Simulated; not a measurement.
Crystal: NbTe2.

```
CELL_PARAMETERS angstrom
3.72046 0.00000 0.00000
-1.86023 3.22202 0.00000
0.00000 0.00000 7.14827
ATOMIC_POSITIONS crystal
Te 0.33333 0.66667 0.25437
Te 0.66667 0.33333 0.74563
Nb 0.00000 0.00000 0.00000
```

Measurements of this composition are mostly on another form, of space group No. 12.

Base run:

| Quantity | Value |
| --- | --- |
| Program | unnamed code |
| Functional | PBEsol |
| Potentials or basis | all-electron LAPW, scalar-relativistic |
| Cutoff | 236 eV |
| Density cutoff | 943 eV |
| Basis error allowed | 0.001 eV/atom |
| k mesh | 8 × 8 × 4 |
| Occupations | fermi-dirac, width 0.05 eV |
| Spin | no spin polarisation |

Its results: pressure -3.5 GPa; largest force 0.131 eV/Å.

**Question.** After a change of settings the same cell gave: pressure -5.1 GPa; largest force 0.311 eV/Å. Which change was it?
A. basis error allowed from 0.001 eV/atom to 0.002 eV/atom; k mesh from 8 × 8 × 4 to 6 × 6 × 3
B. potentials or basis from all-electron LAPW, scalar-relativistic to all-electron PAW datasets made for the crystal
C. basis error allowed from 0.001 eV/atom to 0.002 eV/atom
D. functional from PBEsol to LDA; basis error allowed from 0.001 eV/atom to 0.002 eV/atom

**Answer.** D.

Caveats: this functional lacks dispersion, which binds the layers, so the pressure and a relaxed spacing across them are unreliable (some runs).

Not every run made on this cell is shown here.

Timing: 8 timed runs behind this (inputs of 3 atoms) took 7.2 to 26 s of wall time each (median 14 s), on 2 threads of Arm Neoverse V1 or Arm Neoverse V2. Of these: PBEsol single point, 13 s; LDA band structure, 15 s; PBEsol band structure, 16 s. This isn't a like-for-like benchmark. The hosts were shared, so the times are rough. The program was a development build.
